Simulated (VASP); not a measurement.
# TaN (P6_3mc) in VASP: further runs

The runs below take TaN through single point, with PBEsol+U.

All numbers are computed with VASP 6.6.1; they aren't measurements. Logs are shortened: lines on timing, memory, paths and dates and some standing lists are left out, and cuts for length are marked.

**1. The structure**

Symmetry: P6_3mc, No. 186, hexagonal system. Conventional cell: a = 3.050 Å, b = 3.050 Å, c = 4.940 Å, α = 90.00°, β = 90.00°, γ = 120.00°. Around Ta (site symmetry 3m) lie 4 N at 1.85 to 1.90 Å. N (site symmetry 3m) is surrounded by 4 Ta at 1.85 to 1.90 Å.

**2. Single point, PBEsol+U, collinear spin, ferromagnetic start**

INCAR

```
SYSTEM = TaN
  PREC = Accurate
  ENCUT = 520
  EDIFF = 1E-6
  ISMEAR = 0
  SIGMA = 0.05
  LREAL = .FALSE.
  LASPH = .TRUE.
  NELM = 60
  ALGO = Normal
  ISIF = 2
  LWAVE = .FALSE.
  LCHARG = .FALSE.
  ISPIN = 2
  MAGMOM = 0.5 0.5 0 0
  LORBIT = 11
  LMAXMIX = 4
  LDAU = .TRUE.
  LDAUTYPE = 2
  LDAUL = 2 -1
  LDAUU = 2 0
  LDAUJ = 0 0
  LDAUPRINT = 1
  GGA = PS
  NBANDS = 28
```

KPOINTS

```
Automatic mesh
0
G
  8 8 5
  0 0 0
```

POSCAR

```
TaN
1.0
    3.0500020400      0.0000000000      0.0000000000
   -1.5250010200      2.6413792500      0.0000000000
    0.0000000000      0.0000000000      4.9400015300
Ta N
2 2
Direct
    0.3333333333      0.6666666667      0.0000000000
    0.6666666667      0.3333333333      0.5000000000
    0.3333333333      0.6666666667      0.3850000000
    0.6666666667      0.3333333333      0.8850000000
```

Potentials or basis: VASP PAW PBE potentials, release 64 (Ta_pv, N).

The run is started by

```bash
$ cat potpaw_PBE.64/Ta_pv/POTCAR potpaw_PBE.64/N/POTCAR > POTCAR
$ mpirun -np 1 vasp_std > vasp.out
```

OUTCAR:

```text
SYSTEM = TaN
   PREC = Accurate
   ENCUT = 520
   EDIFF = 1E-6
   ISMEAR = 0
   LREAL = .FALSE.
   LASPH = .TRUE.
   NELM = 60
   ISIF = 2
   ISPIN = 2
   LORBIT = 11
   GGA = PS

 ion  position               nearest neighbor table
   1  0.333  0.667  0.000-   4 1.85   4 1.85   4 1.85   3 1.90   2 3.03   2 3.03   2 3.03   2 3.03
                             2 3.03   2 3.03
   2  0.667  0.333  0.500-   3 1.85   3 1.85   3 1.85   4 1.90   1 3.03   1 3.03   1 3.03   1 3.03
                             1 3.03   1 3.03
   3  0.333  0.667  0.385-   2 1.85   2 1.85   2 1.85   1 1.90
   4  0.667  0.333  0.885-   1 1.85   1 1.85   1 1.85   2 1.90

  LATTYP: Found a hexagonal cell.
 ALAT       =     3.0500020400
 C/A-ratio  =     1.6196715495

  Lattice vectors:

 A1 = (   3.0500020400,   0.0000000000,   0.0000000000)
 A2 = (  -1.5250010200,   2.6413792500,   0.0000000000)
 A3 = (   0.0000000000,   0.0000000000,   4.9400015300)

Analysis of symmetry for initial positions (statically):
=====================================================================
 Subroutine PRICEL returns:
 Original cell was already a primitive cell.

 Routine SETGRP: Setting up the symmetry group for a
 hexagonal supercell.

 Subroutine GETGRP returns: Found 12 space group operations
 (whereof  6 operations were pure point group operations)
 out of a pool of 24 trial point group operations.

The static configuration has the point symmetry C_3v.
 The point group associated with its full space group is C_6v.

Analysis of symmetry for dynamics (positions and initial velocities):
=====================================================================
 Subroutine PRICEL returns:
 Original cell was already a primitive cell.

 Routine SETGRP: Setting up the symmetry group for a
 hexagonal supercell.

 Subroutine GETGRP returns: Found 12 space group operations
 (whereof  6 operations were pure point group operations)
 out of a pool of 24 trial point group operations.

The dynamic configuration has the point symmetry C_3v.
 The point group associated with its full space group is C_6v.

Analysis of structural, dynamic, and magnetic symmetry:
=====================================================================
 Subroutine PRICEL returns:
 Original cell was already a primitive cell.

 Routine SETGRP: Setting up the symmetry group for a
 hexagonal supercell.

 Subroutine GETGRP returns: Found 12 space group operations
 (whereof  6 operations were pure point group operations)
 out of a pool of 24 trial point group operations.

The overall configuration has the point symmetry C_3v.
 The point group associated with its full space group is C_6v.

 Subroutine INISYM returns: Found 12 space group operations
 (whereof  6 operations are pure point group operations),
 and found     1 'primitive' translations

----------------------------------------------------------------------------------------

                                     Primitive cell

  volume of cell :      39.7977

  direct lattice vectors                    reciprocal lattice vectors
     3.050002040  0.000000000  0.000000000     0.327868633  0.189295043  0.000000000
[... 143 lines left out ...]
  0.0000  0.0000  0.3424  0.0000  0.0000
  0.0603 -0.0000  0.0000  0.2654  0.0000
  0.0000  0.0603  0.0000  0.0000  0.3174

spin component  2

  0.3173 -0.0000  0.0000  0.0603  0.0000
 -0.0000  0.2653  0.0000 -0.0000  0.0603
  0.0000  0.0000  0.3424  0.0000  0.0000
  0.0603 -0.0000  0.0000  0.2653  0.0000
  0.0000  0.0603  0.0000  0.0000  0.3173

 occupancies and eigenvectors

  o =  0.2257  v =  0.0000  0.0000  0.0000  0.0000  0.0000  0.5495  0.0000 -0.0000 -0.8355 -0.0000      0.0000  0.0000  0.0000  0.0000  0.0000  0.0000  0.0000  0.0000  0.0000  0.0000
  o =  0.2257  v =  0.0000  0.0000  0.0000  0.0000  0.0000  0.0000  0.8355  0.0000  0.0000 -0.5495      0.0000  0.0000  0.0000  0.0000  0.0000  0.0000  0.0000  0.0000  0.0000  0.0000
  o =  0.2257  v =  0.5495  0.0000 -0.0000 -0.8355 -0.0000  0.0000  0.0000  0.0000  0.0000  0.0000      0.0000  0.0000  0.0000  0.0000  0.0000  0.0000  0.0000  0.0000  0.0000  0.0000
  o =  0.2257  v =  0.0000 -0.8355 -0.0000 -0.0000  0.5495  0.0000  0.0000  0.0000  0.0000  0.0000      0.0000  0.0000  0.0000  0.0000  0.0000  0.0000  0.0000  0.0000  0.0000  0.0000
  o =  0.3424  v =  0.0000  0.0000  0.0000  0.0000  0.0000  0.0000  0.0000 -1.0000  0.0000  0.0000      0.0000  0.0000  0.0000  0.0000  0.0000  0.0000  0.0000  0.0000  0.0000  0.0000
  o =  0.3424  v =  0.0000 -0.0000  1.0000 -0.0000 -0.0000  0.0000  0.0000  0.0000  0.0000  0.0000      0.0000  0.0000  0.0000  0.0000  0.0000  0.0000  0.0000  0.0000  0.0000  0.0000
  o =  0.3570  v =  0.0000  0.0000  0.0000  0.0000  0.0000 -0.8355  0.0000 -0.0000 -0.5495 -0.0000      0.0000  0.0000  0.0000  0.0000  0.0000  0.0000  0.0000  0.0000  0.0000  0.0000
  o =  0.3570  v =  0.0000  0.0000  0.0000  0.0000  0.0000  0.0000  0.5495  0.0000 -0.0000  0.8355      0.0000  0.0000  0.0000  0.0000  0.0000  0.0000  0.0000  0.0000  0.0000  0.0000
  o =  0.3570  v = -0.8355  0.0000 -0.0000 -0.5495 -0.0000  0.0000  0.0000  0.0000  0.0000  0.0000      0.0000  0.0000  0.0000  0.0000  0.0000  0.0000  0.0000  0.0000  0.0000  0.0000
  o =  0.3570  v =  0.0000 -0.5495 -0.0000 -0.0000 -0.8355  0.0000  0.0000  0.0000  0.0000  0.0000      0.0000  0.0000  0.0000  0.0000  0.0000  0.0000  0.0000  0.0000  0.0000  0.0000

atom =   2  type =  1  l = 2

 onsite density matrix

spin component  1

  0.3174  0.0000  0.0000 -0.0603  0.0000
  0.0000  0.2654 -0.0000 -0.0000 -0.0603
  0.0000 -0.0000  0.3424 -0.0000  0.0000
 -0.0603 -0.0000 -0.0000  0.2654 -0.0000
  0.0000 -0.0603  0.0000 -0.0000  0.3174

spin component  2

  0.3173  0.0000  0.0000 -0.0603  0.0000
  0.0000  0.2653 -0.0000 -0.0000 -0.0603
  0.0000 -0.0000  0.3424 -0.0000  0.0000
 -0.0603 -0.0000 -0.0000  0.2653 -0.0000
  0.0000 -0.0603  0.0000 -0.0000  0.3173

 occupancies and eigenvectors

  o =  0.2257  v =  0.0000  0.0000  0.0000  0.0000  0.0000 -0.5495  0.0000  0.0000 -0.8355  0.0000      0.0000  0.0000  0.0000  0.0000  0.0000  0.0000  0.0000  0.0000  0.0000  0.0000
  o =  0.2257  v =  0.0000  0.0000  0.0000  0.0000  0.0000  0.0000  0.8355 -0.0000  0.0000  0.5495      0.0000  0.0000  0.0000  0.0000  0.0000  0.0000  0.0000  0.0000  0.0000  0.0000
  o =  0.2257  v = -0.5495  0.0000  0.0000 -0.8355  0.0000  0.0000  0.0000  0.0000  0.0000  0.0000      0.0000  0.0000  0.0000  0.0000  0.0000  0.0000  0.0000  0.0000  0.0000  0.0000
  o =  0.2257  v =  0.0000 -0.8355  0.0000 -0.0000 -0.5495  0.0000  0.0000  0.0000  0.0000  0.0000      0.0000  0.0000  0.0000  0.0000  0.0000  0.0000  0.0000  0.0000  0.0000  0.0000
  o =  0.3424  v =  0.0000  0.0000  0.0000  0.0000  0.0000  0.0000 -0.0000 -1.0000 -0.0000  0.0000      0.0000  0.0000  0.0000  0.0000  0.0000  0.0000  0.0000  0.0000  0.0000  0.0000
  o =  0.3424  v =  0.0000 -0.0000 -1.0000 -0.0000  0.0000  0.0000  0.0000  0.0000  0.0000  0.0000      0.0000  0.0000  0.0000  0.0000  0.0000  0.0000  0.0000  0.0000  0.0000  0.0000
  o =  0.3570  v =  0.0000  0.0000  0.0000  0.0000  0.0000 -0.8355  0.0000 -0.0000  0.5495 -0.0000      0.0000  0.0000  0.0000  0.0000  0.0000  0.0000  0.0000  0.0000  0.0000  0.0000
  o =  0.3570  v =  0.0000  0.0000  0.0000  0.0000  0.0000  0.0000 -0.5495  0.0000 -0.0000  0.8355      0.0000  0.0000  0.0000  0.0000  0.0000  0.0000  0.0000  0.0000  0.0000  0.0000
  o =  0.3570  v = -0.8355  0.0000 -0.0000  0.5495 -0.0000  0.0000  0.0000  0.0000  0.0000  0.0000      0.0000  0.0000  0.0000  0.0000  0.0000  0.0000  0.0000  0.0000  0.0000  0.0000
  o =  0.3570  v =  0.0000 -0.5495  0.0000  0.0000  0.8355  0.0000  0.0000  0.0000  0.0000  0.0000      0.0000  0.0000  0.0000  0.0000  0.0000  0.0000  0.0000  0.0000  0.0000  0.0000

 number of electron      32.0000000 magnetization       0.0000927

 Free energy of the ion-electron system (eV)
  ---------------------------------------------------
  ext. energy  EPLUGINS =         0.00000000
  ---------------------------------------------------
  free energy    TOTEN  =       -36.62766451 eV

  energy without entropy =      -36.62452154  energy(sigma->0) =      -36.62609302

 E-fermi :   9.7637     XC(G=0): -13.7050

 val. band max:        9.7188312519   @ k =   0.3750   0.0000   0.2000
 cond. band min:       9.7892933884   @ k =   0.1250   0.1250   0.4000
 fundamental gap:      0.0704621365
 Fermi energy:         9.7637388439

 spin component 1

 k-point     1 :       0.0000    0.0000    0.0000
  band No.  band energies     occupation
      1     -26.5774      1.00000
      2     -25.4764      1.00000
      3     -25.4764      1.00000
      4     -25.2857      1.00000
      5     -25.2857      1.00000
      6     -25.2293      1.00000
[... 1481 lines left out ...]
     27      21.2403      0.00000
     28      22.4455      0.00000

 [... further k-points ...]
[... 5 lines left out ...]
  --------------------------------------------------------------------------------------
  -------------------------------------------------------------------------------------
  Total       36.1495020     36.1495020     30.2071135      0.0000000     -0.0000000      0.0000000
  in kB     1455.3080299   1455.3080318   1216.0791264      0.0000000     -0.0000000      0.0000000
  external PRESSURE =    1375.5650627 kB  Pullay stress =       0.0000000 kB

 VOLUME and BASIS-vectors are now :
 -----------------------------------------------------------------------------
  energy-cutoff  :      520.00
  volume of cell :       39.80
      direct lattice vectors                 reciprocal lattice vectors
     3.050002040  0.000000000  0.000000000     0.327868633  0.189295043  0.000000000
    -1.525001020  2.641379250  0.000000000     0.000000000  0.378590087  0.000000000
     0.000000000  0.000000000  4.940001530     0.000000000  0.000000000  0.202429087

 POSITION                                       TOTAL-FORCE (eV/Angst)
 -----------------------------------------------------------------------------------
     -0.00000      1.76092      0.00000         0.000000      0.000000      2.473330
      1.52500      0.88046      2.47000        -0.000000      0.000000      2.473330
     -0.00000      1.76092      1.90190        -0.000000      0.000000     -2.473330
      1.52500      0.88046      4.37190         0.000000     -0.000000     -2.473330
 -----------------------------------------------------------------------------------
    total drift:                               -0.000000      0.000000      0.000819

  FREE ENERGIE OF THE ION-ELECTRON SYSTEM (eV)
  ---------------------------------------------------
  free  energy   TOTEN  =       -36.6276645093 eV

  energy  without entropy=      -36.6245215384  energy(sigma->0) =      -36.62609302

 total charge

# of ion       s       p       d       tot
------------------------------------------
    1        0.408   6.419   2.943   9.771
    2        0.408   6.419   2.943   9.771
    3        1.291   2.760   0.000   4.050
    4        1.291   2.760   0.000   4.050
--------------------------------------------------
tot          3.399  18.358   5.887  27.644

 magnetization (x)

# of ion       s       p       d       tot
------------------------------------------
    1        0.000  -0.000   0.000   0.000
    2        0.000  -0.000   0.000   0.000
    3       -0.000  -0.000   0.000  -0.000
    4       -0.000  -0.000   0.000  -0.000
--------------------------------------------------
tot          0.000  -0.000   0.000   0.000
```

It took 47 s on 1 thread of Intel Xeon Platinum 8488C (Sapphire Rapids), shared host; peak memory 0.21 GiB.

Results:

- Free energy: -36.6277 eV
- Pressure: 137.6 GPa
- Largest force: 2.473 eV/Å
- Band gap on the k mesh: none (metal or under the smearing width)
- Net moment: 0.00 μB per cell
- Valence electrons inside the program's atomic spheres: Ta 9.77; N 4.05

Forces in eV/Å, atoms in the order of the input:
```
Ta   0.000  0.000  2.473
Ta   0.000  0.000  2.473
N    0.000  0.000 -2.473
N    0.000  0.000 -2.473
```

Eigenvalues of the final occupation matrices:
| site | spin | trace | eigenvalues |
| --- | --- | --- | --- |
| site 1 d | 1 | 1.51 | 0.23 0.23 0.34 0.36 0.36 |
| site 1 d | 2 | 1.51 | 0.23 0.23 0.34 0.36 0.36 |
| site 2 d | 1 | 1.51 | 0.23 0.23 0.34 0.36 0.36 |
| site 2 d | 2 | 1.51 | 0.23 0.23 0.34 0.36 0.36 |

Caveat: the pressure on the cell as given is tens of GPa; the PAW data sets were made with another functional, which shifts forces and pressure a little. Spin-orbit coupling is left out, which matters for the levels of Ta.

**3. Single point, PBEsol+U, collinear spin, antiferromagnetic start**

INCAR, as its differences from that of step 2:

```diff
@@ -14,3 +14,3 @@
   ISPIN = 2
-  MAGMOM = 0.5 0.5 0 0
+  MAGMOM = 0.5 -0.5 0 0
   LORBIT = 11
```

KPOINTS is that of step 2.

POSCAR is that of step 2.

Potentials or basis: VASP PAW PBE potentials, release 64 (Ta_pv, N).

The run is started by

```bash
$ cat potpaw_PBE.64/Ta_pv/POTCAR potpaw_PBE.64/N/POTCAR > POTCAR
$ mpirun -np 1 vasp_std > vasp.out
```

OUTCAR:

```text
SYSTEM = TaN
   PREC = Accurate
   ENCUT = 520
   EDIFF = 1E-6
   ISMEAR = 0
   LREAL = .FALSE.
   LASPH = .TRUE.
   NELM = 60
   ISIF = 2
   ISPIN = 2
   LORBIT = 11
   GGA = PS

 ion  position               nearest neighbor table
   1  0.333  0.667  0.000-   4 1.85   4 1.85   4 1.85   3 1.90   2 3.03   2 3.03   2 3.03   2 3.03
                             2 3.03   2 3.03
   2  0.667  0.333  0.500-   3 1.85   3 1.85   3 1.85   4 1.90   1 3.03   1 3.03   1 3.03   1 3.03
                             1 3.03   1 3.03
   3  0.333  0.667  0.385-   2 1.85   2 1.85   2 1.85   1 1.90
   4  0.667  0.333  0.885-   1 1.85   1 1.85   1 1.85   2 1.90

  LATTYP: Found a hexagonal cell.
 ALAT       =     3.0500020400
 C/A-ratio  =     1.6196715495

  Lattice vectors:

 A1 = (   3.0500020400,   0.0000000000,   0.0000000000)
 A2 = (  -1.5250010200,   2.6413792500,   0.0000000000)
 A3 = (   0.0000000000,   0.0000000000,   4.9400015300)

Analysis of symmetry for initial positions (statically):
=====================================================================
 Subroutine PRICEL returns:
 Original cell was already a primitive cell.
[... 1772 lines left out ...]
  --------------------------------------------------------------------------------------
  -------------------------------------------------------------------------------------
  Total       36.1490579     36.1490579     30.2068987     -0.0000000      0.0000000      0.0000000
  in kB     1455.2901522   1455.2901542   1216.0704804     -0.0000000      0.0000000      0.0000000
  external PRESSURE =    1375.5502623 kB  Pullay stress =       0.0000000 kB

 VOLUME and BASIS-vectors are now :
 -----------------------------------------------------------------------------
  energy-cutoff  :      520.00
  volume of cell :       39.80
      direct lattice vectors                 reciprocal lattice vectors
     3.050002040  0.000000000  0.000000000     0.327868633  0.189295043  0.000000000
    -1.525001020  2.641379250  0.000000000     0.000000000  0.378590087  0.000000000
     0.000000000  0.000000000  4.940001530     0.000000000  0.000000000  0.202429087

 POSITION                                       TOTAL-FORCE (eV/Angst)
 -----------------------------------------------------------------------------------
     -0.00000      1.76092      0.00000         0.000000     -0.000000      2.473326
      1.52500      0.88046      2.47000        -0.000000      0.000000      2.473326
     -0.00000      1.76092      1.90190         0.000000      0.000000     -2.473326
      1.52500      0.88046      4.37190        -0.000000     -0.000000     -2.473326
 -----------------------------------------------------------------------------------
    total drift:                               -0.000000      0.000000      0.000778

  FREE ENERGIE OF THE ION-ELECTRON SYSTEM (eV)
  ---------------------------------------------------
  free  energy   TOTEN  =       -36.6276645034 eV

  energy  without entropy=      -36.6245216131  energy(sigma->0) =      -36.62609306

 total charge

# of ion       s       p       d       tot
------------------------------------------
    1        0.408   6.419   2.943   9.771
    2        0.408   6.419   2.943   9.771
    3        1.291   2.760   0.000   4.050
    4        1.291   2.760   0.000   4.050
--------------------------------------------------
tot          3.399  18.358   5.887  27.644

 magnetization (x)

# of ion       s       p       d       tot
------------------------------------------
    1       -0.000  -0.000  -0.000  -0.000
    2        0.000   0.000   0.000   0.000
    3        0.000  -0.000   0.000  -0.000
    4       -0.000   0.000   0.000   0.000
--------------------------------------------------
tot          0.000   0.000   0.000   0.000
```

stdout:

```text
POSCAR found type information on POSCAR TaN
 POSCAR found :  2 types and       4 ions
 scaLAPACK will be used
 -----------------------------------------------------------------------------
|                                                                             |
|                                                                             |
|     You enforced a specific xc type in the INCAR file but a different       |
|     I HOPE YOU KNOW WHAT YOU ARE DOING!                                     |
|                                                                             |
 -----------------------------------------------------------------------------

 LDA part: xc-table for (Slater+PW92), standard interpolation
 POSCAR, INCAR and KPOINTS ok, starting setup
 FFT: planning ... GRIDC
 FFT: planning ... GRID_SOFT
 FFT: planning ... GRID
 WAVECAR not read
 entering main loop
```

Wall time 56 s (1 thread of Intel Xeon Platinum 8488C (Sapphire Rapids), shared host); peak memory 0.2 GiB.

Results:

```yaml
Free_energy: -36.6277 eV
Pressure: 137.6 GPa
Largest_force: 2.473 eV/Å
Band_gap_on_the_k_mesh: none (metal or under the smearing width)
Net_moment: 0.00 μB per cell
Valence_electrons_inside_the_program's_atomic_spheres: Ta 9.77; N 4.05
```

Forces in eV/Å, atoms in the order of the input:
```
Ta   0.000  0.000  2.473
Ta   0.000  0.000  2.473
N    0.000  0.000 -2.473
N    0.000  0.000 -2.473
```

Stress tensor (GPa, compression positive):
```
145.53   0.00   0.00
  0.00 145.53   0.00
  0.00   0.00 121.61
```

Eigenvalues of the final occupation matrices:
| site | spin | trace | eigenvalues |
| --- | --- | --- | --- |
| site 1 d | 1 | 1.51 | 0.23 0.23 0.34 0.36 0.36 |
| site 1 d | 2 | 1.51 | 0.23 0.23 0.34 0.36 0.36 |
| site 2 d | 1 | 1.51 | 0.23 0.23 0.34 0.36 0.36 |
| site 2 d | 2 | 1.51 | 0.23 0.23 0.34 0.36 0.36 |

Caveat: the pressure on the cell as given is tens of GPa; the PAW data sets were made with another functional, which shifts forces and pressure a little. The run has no spin-orbit coupling, so splittings on Ta are missing.
